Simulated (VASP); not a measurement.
The system is KPdN.

```
Pd K N
1.0
     3.76301    0.00000    0.00000
     0.00000    9.09220    0.00000
    -0.00674    0.00000    3.77543
Pd K N
2 2 2
Direct
  0.50000 0.50000 0.50000
  0.50000 0.00000 0.50000
  0.00000 0.74977 0.00000
  0.00000 0.25023 0.00000
  0.00000 0.50000 0.50000
  0.50000 0.00000 0.00000
```

The cell comes from a database or a generator and needn't be the stable form of this composition.

* Program: VASP 6.6.1
* Task: single point
* Functional: PBE
* Potentials or basis: VASP PAW PBE potentials, release 64 (Pd, K_sv, N)
* Cutoff: 520 eV
* k mesh: 7 × 3 × 7
* Occupations: fermi-dirac, width 0.05 eV
* Spin: no spin polarisation

On this cell: pressure -1.1 GPa; largest force 0.006 eV/Å; band gap on the k mesh none (metal or under the smearing width).

The same run follows on a disturbed copy (atoms moved at random, drawn with an rms of 0.05 Å):

```
Pd K N
1.0
     3.76301    0.00000    0.00000
     0.00000    9.09220    0.00000
    -0.00674    0.00000    3.77543
Pd K N
2 2 2
Cartesian
  1.8693 4.5542 1.8848
  1.8741 -0.0143 1.9163
  0.0050 6.7917 -0.0058
  0.0256 2.2797 0.0113
  -0.0284 4.5801 1.8631
  1.9073 0.0228 -0.0542
```

Question: What does the disturbed cell give?

Answer: The energy (extrapolated to zero smearing) moves by +19.4 meV/atom; pressure -0.6 GPa; largest force 2.490 eV/Å; band gap on the k mesh none (metal or under the smearing width).

Forces on the atoms (eV/Å):
```
Pd  -0.464  0.100 -0.156
Pd   0.233  0.197 -2.471
K   -0.004  0.079  0.006
K   -0.031 -0.002 -0.011
N    0.486 -0.172  0.183
N   -0.219 -0.202  2.449
```

Stress tensor (GPa, compression positive):
```
-1.23 -0.02  0.10
-0.02 -0.03  0.14
 0.10  0.14 -0.65
```

Time and hardware: of two timed runs behind this (PBE single point; inputs of 6 atoms), the shorter needed 3.4 min of wall time and the longer 5.7 min, on one MPI rank of AMD EPYC 7R13 (Zen 3). Launch command: `mpirun -np 1 vasp_std > vasp.out`. The hosts were shared with other jobs.
